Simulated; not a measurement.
# SnAs: the cell at several levels of theory, part 2 of 2

Plane waves. The steps go on from the part before.

### 3 Relaxation with r2SCAN

The COD entry's cell or inner coordinates are ideal or old and differ from later refinements, so a difference from it is no clean test against experiment.

Start: the result of step 2.

Contents of input.yaml:

```yaml
crystal:
  lattice:
    - [0.0, 2.9035829949, 2.9035829949]
    - [2.9035829949, 0.0, 2.9035829949]
    - [2.9035829949, 2.9035829949, 0.0]
  atoms:
    - { symbol: Sn, position: [0.0, 0.0, 0.0] }
    - { symbol: As, position: [0.5, 0.5, 0.5] }
kpoints:
  mp_grid: { grid: [8, 8, 8] }
hamiltonian:
  xc: r2scan
scf:
  occupations: { method: fermi_dirac, width: 0.02 }
relax:
  f_tol: 0.005
  cell: {}
output:
  write_density: true
  write_potential: true
  elf: true
  volumetric_format: npy
```

Run with:

```sh
$ dft run input.yaml --threads 2 --pin off --max-ram 4608MiB --backend cpu --events-out ev --progress --plain --runs-dir out
```

What it wrote:

```text
Warning: RAYON_NUM_THREADS=2 ignored (pool sized by the plan → 2); use --threads N
Engine: dft, aarch64-unknown-linux-gnu
Pseudopotentials: kind: paw
Pseudopotential: Sn, paw, valence charge 14, recommended cutoff 500 eV (meta_gga), Sn.paw
Pseudopotential: As, paw, valence charge 15, recommended cutoff 500 eV (meta_gga), As.paw
Functional definition: r2SCAN
  parameter k0 = 0.174
  parameter k1 = 0.065
  parameter a1 = 4.9479
  exchange = r2scan_x(k0 = k0, k1 = k1, a1 = a1)
  correlation = r2scan_c
Crystal: 2 atoms, lattice volume = 48.959 Å³
Basis set: ecut = 500 eV, 1243 PW (Γ), exchange–correlation on 120×120×120 points (64 copies of the dense FFT grid, shifted against one another)
Bands: 19, of which v1, the nominal top of the filled ones, is band 15 counted from 1 (14 counted from 0)
Symmetry: 48 space group operations
Space group: Fm-3m (ITA 225), of the structure as read, at distance tolerance 3.7e-5 Å
k-points: 29 of 512
Non-local potential: Sn, projectors of the file, l = 0: 2, l = 1: 2, l = 2: 2, l = 3: 2
Non-local potential: As, projectors of the file, l = 0: 2, l = 1: 2, l = 2: 3, l = 3: 1
PAW form: soft (Blöchl's): semilocal exchange-correlation on the pseudo side does not see the compensation charge
PAW frozen core: Sn, regenerated for the run's functional (the file was generated under x = pbe(κ = 0.804, μ = 0.2195149727645171), c = pbe(β = 0.06672455060314922))
PAW frozen core: As, regenerated for the run's functional (the file was generated under x = pbe(κ = 0.804, μ = 0.2195149727645171), c = pbe(β = 0.06672455060314922))
PAW one-centre angular grid: Sn, 590 points (default); XC on 249 of its mesh's 2787 points in the sphere
PAW one-centre angular grid: As, 590 points (default); XC on 160 Gauss nodes
Initial density: superposition of atomic densities (neutral atoms: chi_scale 0, normalization atom), corrected by the library's trained network
Initial wavefunctions: pseudopotential atomic-orbital guess
Functional: x = r2scan, c = r2scan; τ floored in thin density (d = 2e-4 eV/Å³)
SCF iter   1: F=—  HF=-10903.266981 eV  |F-HF|=—  |Δ(HF+E_count)|=         —  Δρ=4.98e-3  dr2=1.00e-2  dr2_τ=1.48e-3  ethr=1.77e-3  ⟨swp⟩=6.1  Hψ=2707  notcnv=0
preconditioner: auto → Kerker (q_TF=auto, 2.500 Å⁻¹)  [metal: Δε(μ)=0.044 eV  Ē_g=19.042 eV  σ=0.020 eV  W_gap=0.43  n_scr=14 (ndim 8)  ℏωp=23.1 eV  f_vac=0.001  D(μ)=1.65/eV (n_scr^D=14)]
SCF iter   2: F=—  HF=-10903.281139 eV  |F-HF|=—  |Δ(HF+E_count)|=   1.42e-2  Δρ=2.76e-3  dr2=3.41e-3  dr2_τ=2.98e-5  ethr=3.46e-5  ⟨swp⟩=2.3  Hψ=1334  notcnv=0  defer=11
SCF iter   3: F=—  HF=-10903.280857 eV  |F-HF|=—  |Δ(HF+E_count)|=   2.82e-4  Δρ=1.28e-3  dr2=9.33e-4  dr2_τ=6.85e-6  ethr=1.18e-5  ⟨swp⟩=2.0  Hψ=620  notcnv=0  defer=11
SCF iter   4: F=—  HF=-10903.280760 eV  |F-HF|=—  |Δ(HF+E_count)|=   9.65e-5  Δρ=2.42e-4  dr2=2.13e-5  dr2_τ=4.83e-7  ethr=3.22e-6  ⟨swp⟩=2.0  Hψ=765  notcnv=0  defer=11
SCF iter   5: F=—  HF=-10903.280772 eV  |F-HF|=—  |Δ(HF+E_count)|=   1.21e-5  Δρ=7.36e-5  dr2=2.98e-6  dr2_τ=3.51e-8  ethr=7.36e-8  ⟨swp⟩=2.0  Hψ=669  notcnv=0  defer=11
SCF iter   6: F=—  HF=-10903.280773 eV  |F-HF|=—  |Δ(HF+E_count)|=   7.37e-7  Δρ=1.97e-5  dr2=2.73e-7  dr2_τ=3.91e-9  ethr=1.03e-8  ⟨swp⟩=2.1  Hψ=766  notcnv=0  defer=11
SCF iter   7: F=-10903.280773 eV  HF=-10903.280773 eV  |F-HF|=1.07e-8  |Δ(HF+E_count)|=   3.78e-8  Δρ=6.36e-6  dr2=3.37e-8  dr2_τ=3.05e-10  ethr=3.45e-10  ⟨swp⟩=8.1  Hψ=3057  notcnv=0
SCF 1 converged in 7 iterations: F = -10903.280773 eV  dr2 = 3.37e-8
relax step   1: F+E_penalty+E_count = -10903.28077308 eV  Δ(F+E_penalty+E_count) = +0.000e0 eV  max|allowed force component| = 3.550e-30 eV/Å  Δτ_max = 0.0000 Å  P = -1.851 GPa  Ω = 48.959 Å³  (7 SCF iters, dr2 threshold 1.00e-7 eV, accepted)
Crystal: 2 atoms, lattice volume = 46.564 Å³
Initial density: handed on by an earlier stage of this run
Initial wavefunctions: those handed on with the density
iter 1 solved again at ethr=2.67e-6 eV; its pass at ethr=3.10e-3 eV (dr2=7.74e-4 eV) is discarded
SCF iter   1: F=—  HF=-10903.253657 eV  |F-HF|=—  |Δ(HF+E_count)|=         —  Δρ=1.10e-3  dr2=7.13e-4  dr2_τ=7.53e-3  ethr=2.67e-6  ⟨swp⟩=2.0  Hψ=3361  notcnv=0
preconditioner: auto → none  [insulator: Δε(μ)=0.049 eV  Ē_g=19.293 eV  σ=0.020 eV  W_gap=0.51  n_scr=14 (ndim 8)  ℏωp=23.7 eV  f_vac=0.000  D(μ)=1.97/eV (n_scr^D=14)  ε∞_Penn≈2.5]
SCF iter   2: F=—  HF=-10903.283174 eV  |F-HF|=—  |Δ(HF+E_count)|=   2.95e-2  Δρ=1.22e-3  dr2=1.17e-3  dr2_τ=9.52e-6  ethr=2.46e-6  ⟨swp⟩=3.3  Hψ=1208  notcnv=0
SCF iter   3: F=—  HF=-10903.282999 eV  |F-HF|=—  |Δ(HF+E_count)|=   1.75e-4  Δρ=6.36e-4  dr2=1.86e-4  dr2_τ=1.38e-6  ethr=2.46e-6  ⟨swp⟩=2.0  Hψ=705  notcnv=0
SCF iter   4: F=—  HF=-10903.283042 eV  |F-HF|=—  |Δ(HF+E_count)|=   4.34e-5  Δρ=2.81e-4  dr2=3.29e-5  dr2_τ=6.43e-7  ethr=6.43e-7  ⟨swp⟩=2.0  Hψ=667  notcnv=0
SCF iter   5: F=—  HF=-10903.283064 eV  |F-HF|=—  |Δ(HF+E_count)|=   2.21e-5  Δρ=2.38e-4  dr2=5.16e-5  dr2_τ=4.54e-7  ethr=1.13e-7  ⟨swp⟩=2.0  Hψ=683  notcnv=0
SCF iter   6: F=—  HF=-10903.283052 eV  |F-HF|=—  |Δ(HF+E_count)|=   1.27e-5  Δρ=3.76e-5  dr2=1.36e-6  dr2_τ=8.36e-9  ethr=1.13e-7  ⟨swp⟩=2.0  Hψ=670  notcnv=0
SCF iter   7: F=—  HF=-10903.283051 eV  |F-HF|=—  |Δ(HF+E_count)|=   2.21e-7  Δρ=2.20e-5  dr2=4.23e-7  dr2_τ=3.31e-9  ethr=4.69e-9  ⟨swp⟩=1.1  Hψ=555  notcnv=0
SCF iter   8: F=-10903.283051 eV  HF=-10903.283051 eV  |F-HF|=3.94e-9  |Δ(HF+E_count)|=   7.65e-8  Δρ=3.27e-6  dr2=8.90e-9  dr2_τ=5.79e-11  ethr=6.90e-10  ⟨swp⟩=8.4  Hψ=2931  notcnv=0
SCF 2 converged in 8 iterations: F = -10903.283051 eV  dr2 = 8.90e-9
relax step   2: F+E_penalty+E_count = -10903.28305124 eV  Δ(F+E_penalty+E_count) = -2.278e-3 eV  max|allowed force component| = 1.512e-30 eV/Å  Δτ_max = 0.0000 Å  P = +1.687 GPa  Ω = 46.564 Å³  energy of the carried Pulay correction = +1.683e-4 eV  (8 SCF iters, dr2 threshold 2.00e-7 eV, accepted)
Crystal: 2 atoms, lattice volume = 47.676 Å³
iter 1 solved again at ethr=8.80e-7 eV; its pass at ethr=3.10e-3 eV (dr2=2.55e-4 eV) is discarded
SCF iter   1: F=—  HF=-10903.281212 eV  |F-HF|=—  |Δ(HF+E_count)|=         —  Δρ=5.97e-4  dr2=2.28e-4  dr2_τ=1.74e-3  ethr=8.80e-7  ⟨swp⟩=2.0  Hψ=3552  notcnv=0
preconditioner: auto → Kerker (q_TF=auto, 2.511 Å⁻¹)  [metal: Δε(μ)=0.050 eV  Ē_g=19.155 eV  σ=0.020 eV  W_gap=0.47  n_scr=14 (ndim 8)  ℏωp=23.4 eV  f_vac=0.003  D(μ)=1.59/eV (n_scr^D=14)]
SCF iter   2: F=—  HF=-10903.288632 eV  |F-HF|=—  |Δ(HF+E_count)|=   7.42e-3  Δρ=5.79e-4  dr2=2.10e-4  dr2_τ=2.48e-6  ethr=7.86e-7  ⟨swp⟩=2.2  Hψ=962  notcnv=0
SCF iter   3: F=—  HF=-10903.288629 eV  |F-HF|=—  |Δ(HF+E_count)|=   3.25e-6  Δρ=3.53e-4  dr2=7.77e-5  dr2_τ=5.06e-7  ethr=7.23e-7  ⟨swp⟩=1.0  Hψ=552  notcnv=0
SCF iter   4: F=—  HF=-10903.288631 eV  |F-HF|=—  |Δ(HF+E_count)|=   2.12e-6  Δρ=1.89e-4  dr2=2.28e-5  dr2_τ=1.44e-7  ethr=2.68e-7  ⟨swp⟩=1.0  Hψ=551  notcnv=0
SCF iter   5: F=—  HF=-10903.288635 eV  |F-HF|=—  |Δ(HF+E_count)|=   3.81e-6  Δρ=9.33e-5  dr2=5.13e-6  dr2_τ=5.27e-8  ethr=7.87e-8  ⟨swp⟩=2.0  Hψ=682  notcnv=0
SCF iter   6: F=—  HF=-10903.288635 eV  |F-HF|=—  |Δ(HF+E_count)|=   4.29e-7  Δρ=4.46e-5  dr2=1.63e-6  dr2_τ=5.64e-9  ethr=1.77e-8  ⟨swp⟩=1.0  Hψ=551  notcnv=0
SCF iter   7: F=—  HF=-10903.288635 eV  |F-HF|=—  |Δ(HF+E_count)|=   2.14e-7  Δρ=2.45e-5  dr2=5.29e-7  dr2_τ=3.15e-9  ethr=5.61e-9  ⟨swp⟩=1.0  Hψ=552  notcnv=0
SCF iter   8: F=-10903.288634 eV  HF=-10903.288634 eV  |F-HF|=4.06e-8  |Δ(HF+E_count)|=   7.13e-8  Δρ=9.02e-6  dr2=7.62e-8  dr2_τ=4.73e-10  ethr=6.90e-10  ⟨swp⟩=8.8  Hψ=2944  notcnv=0
SCF 3 converged in 8 iterations: F = -10903.288634 eV  dr2 = 7.62e-8
relax step   3: F+E_penalty+E_count = -10903.28863440 eV  Δ(F+E_penalty+E_count) = -5.583e-3 eV  max|allowed force component| = 7.100e-30 eV/Å  Δτ_max = 0.0000 Å  P = -0.045 GPa  Ω = 47.676 Å³  energy of the carried Pulay correction = +8.911e-5 eV  (8 SCF iters, dr2 threshold 2.00e-7 eV, accepted)
Initial wavefunctions: pseudopotential atomic-orbital guess (no wavefunctions were taken with the density)
iter 1 solved again at ethr=4.41e-8 eV; its pass at ethr=3.10e-3 eV (dr2=1.28e-5 eV) is discarded
SCF iter   1: F=—  HF=-10903.288550 eV  |F-HF|=—  |Δ(HF+E_count)|=         —  Δρ=1.27e-5  dr2=7.80e-8  dr2_τ=2.14e-8  ethr=4.41e-8  ⟨swp⟩=3.3  Hψ=4076  notcnv=0
preconditioner: auto → Kerker (q_TF=auto, 2.511 Å⁻¹)  [metal: Δε(μ)=0.050 eV  Ē_g=19.161 eV  σ=0.020 eV  W_gap=0.47  n_scr=14 (ndim 8)  ℏωp=23.4 eV  f_vac=0.001  D(μ)=1.59/eV (n_scr^D=14)]
SCF iter   2: F=—  HF=-10903.288550 eV  |F-HF|=—  |Δ(HF+E_count)|=   6.26e-7  Δρ=7.86e-6  dr2=3.21e-8  dr2_τ=6.73e-10  ethr=2.69e-10  ⟨swp⟩=2.2  Hψ=961  notcnv=0
SCF iter   3: F=—  HF=-10903.288550 eV  |F-HF|=—  |Δ(HF+E_count)|=   4.15e-9  Δρ=2.31e-6  dr2=4.63e-9  dr2_τ=6.36e-11  ethr=1.11e-10  ⟨swp⟩=2.1  Hψ=634  notcnv=0
SCF iter   4: F=—  HF=-10903.288550 eV  |F-HF|=—  |Δ(HF+E_count)|=  5.98e-10  Δρ=8.31e-7  dr2=1.14e-10  dr2_τ=8.14e-12  ethr=1.60e-11  ⟨swp⟩=2.6  Hψ=841  notcnv=0
SCF iter   5: F=-10903.288550 eV  HF=-10903.288550 eV  |F-HF|=5.46e-12  |Δ(HF+E_count)|=  1.76e-10  Δρ=1.51e-7  dr2=1.09e-11  dr2_τ=6.22e-13  ethr=1.00e-12  ⟨swp⟩=6.0  Hψ=2311  notcnv=0
SCF 4 converged in 5 iterations: F = -10903.288550 eV  dr2 = 1.09e-11
relax step   4: F+E_penalty+E_count = -10903.28855020 eV  Δ(F+E_penalty+E_count) = +8.420e-5 eV  max|allowed force component| = 6.311e-30 eV/Å  Δτ_max = 0.0000 Å  P = -0.047 GPa  Ω = 47.676 Å³  stress off target by 4.66e-2 GPa  SCF on the basis re-selected at this cell (its energy is not comparable with the rows above)  (5 SCF iters)
basis re-selected at this cell: Δ(F+E_penalty+E_count) = +8.420e-5 eV, ΔP = -0.001 GPa vs the last step (what re-selecting the basis moved, of the pressure what is left beyond the Pulay correction that the steps carried, after the strain that the cell walked since its last selection, with what the two solves' SCF thresholds leave and, on support functions, any second-order correction that the steps lacked; it is no measure of the basis error at this ecutwfc). This SCF's stress stands 4.66e-2 GPa from its target on what of the cell is left free (relax.cell.stress_tol is 5.00e-2 GPa) and its largest allowed force component is 6.31e-30 eV/Å (relax.f_tol is 5.00e-3 eV/Å): within both
SCF converged after 5 iterations
Free energy (F): -10903.288550 eV
Harris-Foulkes:  -10903.288550 eV  (|F-HF|=5.46e-12)
Internal energy: -10903.286608 eV  (E = F + TS)
E sigma→0 (E₀):  -10903.287579 eV
Entropy (-TS):   -0.001942 eV (-0.971 meV/atom)
Fermi energy:    10.708956 eV
--- Per-component energies (eV) ---
  E_band       = -324.608622
  E_kinetic    = 289.222593
  E_local      = -2502.779597  (includes V_loc(G=0)·N_el)
  E_nonlocal   = -702.886885
  E_hartree    = 1456.719716
  E_xc         = -448.992008
  E_vxc        = -188.853619  (∫ρ·V_xc dr)
  E_paw        = -6006.951487  (= ΣΔE_a)
  E_vpaw       = -143.671091  (= ΣTr[D̂ρ^β])
  E_aug_tail   = -0.000004  (compensation charges beyond the density's cutoff)
  E_vtau       = 10.920635  (kinetic-family band-sum trace: ∫τ·v_τ [+ j·A + Jᵃ·Aᵃ] dr)
  E_ewald      = -2986.896848
  E_core_change = -0.722088  (= ΣΔE_core)
  E_smearing   = -0.001942  (= −TS)
  E_closure    = 0.000000  (closes the sum)
  Σ components = -10903.288550   (vs F -10903.288550, Δ=0.00e0)
--- Forces (eV/Å), atoms counted from 1 ---
  atom   1  Sn    -0.00000000     0.00000000    -0.00000000
  atom   2  As     0.00000000    -0.00000000    -0.00000000
  max |Σ_I F_I| component: 7.76e-30 eV/Å
--- Stress (GPa, compression-positive) ---
       -0.046593      -0.000000      -0.000000
       -0.000000      -0.046593      -0.000000
       -0.000000      -0.000000      -0.046593
  P = ⅓ Tr σ = -0.0466 GPa (-0.466 kbar)
--- Band table (eV; the first three rows and the last of 29) ---
  k-point 0: bands = ["-25.4835", "-25.4835", "-25.4746", "-25.4746", "-25.4746", "-11.6220", "-11.6220", "-11.6140", "-11.6140", "-11.6140", "-2.9126", "8.1757", "9.4985", "9.4985", "9.4985", "16.4732", "16.4732", "16.4732", "17.1684"]
  k-point 1: bands = ["-25.4834", "-25.4834", "-25.4745", "-25.4744", "-25.4744", "-11.6240", "-11.6240", "-11.6135", "-11.6113", "-11.6113", "-2.7210", "6.6930", "9.5260", "9.5260", "10.6253", "15.4085", "15.4085", "15.5481", "17.2458"]
  k-point 2: bands = ["-25.4832", "-25.4832", "-25.4743", "-25.4741", "-25.4741", "-11.6299", "-11.6299", "-11.6123", "-11.6037", "-11.6037", "-2.1652", "4.6805", "9.6379", "9.6379", "11.5450", "13.8759", "13.8759", "14.4100", "17.8286"]
  k-point 28: bands = ["-25.4837", "-25.4827", "-25.4740", "-25.4740", "-25.4729", "-11.6584", "-11.6228", "-11.6049", "-11.6049", "-11.5827", "-0.0304", "3.4878", "5.7754", "5.7754", "11.6242", "13.0700", "17.1589", "17.1589", "19.9893"]
--- Relaxed structure (3 steps of the walk, 3 accepted, 1 SCFs on fresh bases) ---
  F+E_penalty+E_count = -10903.28855020 eV   max|allowed force component| = 6.311e-30 eV/Å   (the final SCF, on the basis selected at the relaxed cell)
  cell:  # Å, volume = 47.6762 Å³
    - [-2.86614676850377e-34, 2.877997425297058, 2.877997425297058]
    - [2.877997425297058, -4.649526980017226e-34, 2.877997425297058]
    - [2.877997425297058, 2.877997425297058, 7.388289447698605e-34]
  atoms:
    - { symbol: Sn, position: [-4.318322028604696e-36, 4.8365206720372803e-36, 6.21838372119162e-36] }
    - { symbol: As, position: [0.49999999999999994, 0.49999999999999994, 0.49999999999999994] }
```

Run time: 9 s. Hardware: 2 threads of Arm Neoverse V2, shared host; peak memory 0.46 GiB.

The steps:

| step | energy change (meV/atom) | largest force (eV/Å) | pressure (GPa) | volume (Å³/atom) |
| --- | --- | --- | --- | --- |
| 1 | 0.0 | 0.0000 | -1.85 | 24.480 |
| 2 | -1.1 | 0.0000 | 1.69 | 23.282 |
| 3 | -3.9 | 0.0000 | -0.05 | 23.838 |
| 4 | -3.9 | 0.0000 | -0.05 | 23.838 |

The table lists every geometry solved, with passes on a fresh basis, whose energies don't compare exactly with the rows above.

```
                       before   after   change
                a (Å)   5.807   5.756  -0.88 %
     volume (Å³/atom)  24.480  23.838  -2.62 %
shortest distance (Å)   2.904   2.878  -0.88 %
          space group   Fm-3m   Fm-3m     same
```

Axes a, b and c in the maps are those of this run's conventional cell (a, b, c = 5.756, 5.756, 5.756 Å).

Density in a lattice plane of the grid's cell (edges 5.76 and 5.76 Å, at 0.000 of the third edge), which holds Sn and As.

Values in e/Å³, 12 rows by 12 columns:
```
 6.02  2.42  0.39  0.23  0.41  2.24  7.87  2.24  0.41  0.23  0.39  2.43
 0.61  0.39  0.17  0.12  0.19  0.41  0.57  0.41  0.19  0.12  0.17  0.39
 0.30  0.23  0.12  0.08  0.12  0.23  0.30  0.23  0.12  0.08  0.12  0.23
 0.57  0.41  0.19  0.12  0.17  0.39  0.61  0.39  0.17  0.12  0.19  0.41
 7.87  2.24  0.41  0.23  0.39  2.42  6.02  2.43  0.39  0.23  0.41  2.24
29.59  7.87  0.57  0.30  0.61  6.02 16.66  6.02  0.61  0.30  0.57  7.87
 7.87  2.24  0.41  0.23  0.39  2.43  6.02  2.42  0.39  0.23  0.41  2.24
 0.57  0.41  0.19  0.12  0.17  0.39  0.61  0.39  0.17  0.12  0.19  0.41
 0.30  0.23  0.12  0.08  0.12  0.23  0.30  0.23  0.12  0.08  0.12  0.23
 0.61  0.39  0.17  0.12  0.19  0.41  0.57  0.41  0.19  0.12  0.17  0.39
 6.02  2.43  0.39  0.23  0.41  2.24  7.87  2.24  0.41  0.23  0.39  2.42
16.66  6.02  0.61  0.30  0.57  7.87 29.59  7.87  0.57  0.30  0.61  6.02
```
Columns run along the first of these edges and rows up along the second, over one cell in 12 and 12 even steps from the bottom left corner. Atoms in the plane (fractional): Sn at (0.00, 0.00), Sn at (0.50, 0.50), As at (0.00, 0.50), As at (0.50, 0.00).

ELF in the same plane.

Ten even steps from ' ' (0.00) to '@' (0.69):
```
    ..--==++##@@@@@@**------**@@@@@@##++==--..  
..::--====++**%%@@@@%%##**##%%@@@@%%**++====--::
==============++%%@@@@@@@@@@@@@@%%++============
========--::::--++##@@@@@@@@@@##++--::::--======
####**++--......--++**######**++--......--++**##
@@@@@@##++--::::--==============--::::--++##@@@@
@@@@@@@@%%++==========================++%%@@@@@@
**##%%@@@@%%**++====--::..::--====++**%%@@@@%%##
----**@@@@@@##++==--..      ..--==++##@@@@@@**--
==--++%%@@@@##++==--          --==++##@@@@%%++--
----**@@@@@@##++==--..      ..--==++##@@@@@@**--
**##%%@@@@%%**++====--::..::--====++**%%@@@@%%##
@@@@@@@@%%++==========================++%%@@@@@@
@@@@@@##++--::::--==============--::::--++##@@@@
####**++--......--++**######**++--......--++**##
========--::::--++##@@@@@@@@@@##++--::::--======
==============++%%@@@@@@@@@@@@@@%%++============
..::--====++**%%@@@@%%##**##%%@@@@%%**++====--::
    ..--==++##@@@@@@**------**@@@@@@##++==--..  
      --==++##@@@@%%++--==--++%%@@@@##++==--    
```
Columns run along the first of these edges and rows up along the second, over one cell in 24 and 20 even steps from the bottom left corner. Atoms in the plane (fractional): Sn at (0.00, 0.00), Sn at (0.50, 0.50), As at (0.00, 0.50), As at (0.50, 0.00).

Both are smooth fields of the valence electrons: close to the nuclei they are not physical.

The highest ELF values outside the cores: 0.69 on the As–Sn line, 1.2 Å from As.

### 4 All levels compared

The summary covers parts 1 to 2.

```
 level  a (Å)  volume (Å³/atom)  space group  SCF geometries
   PBE  5.807            24.480        Fm-3m               5
r2SCAN  5.756            23.838        Fm-3m               4
```

What this shows: From the start to the first minimum the volume moved by +6.8 %. The volume runs from r2SCAN (least) to PBE (most), a spread of 2.7 %, or 0.9 % in length if all axes shared it alike. A measured a is 5.723 Å (“Electronic Band Structure and Superconducting Properties of SnAs”, 2019, arxiv:1910.07426); the misses are PBE +1.5 %, r2SCAN +0.6 %. 3 values of this kind are on record (5.721 to 5.72513 Å); this one was drawn at random. The calculation is for a static lattice, without the thermal expansion and zero-point motion that a deposited cell holds.
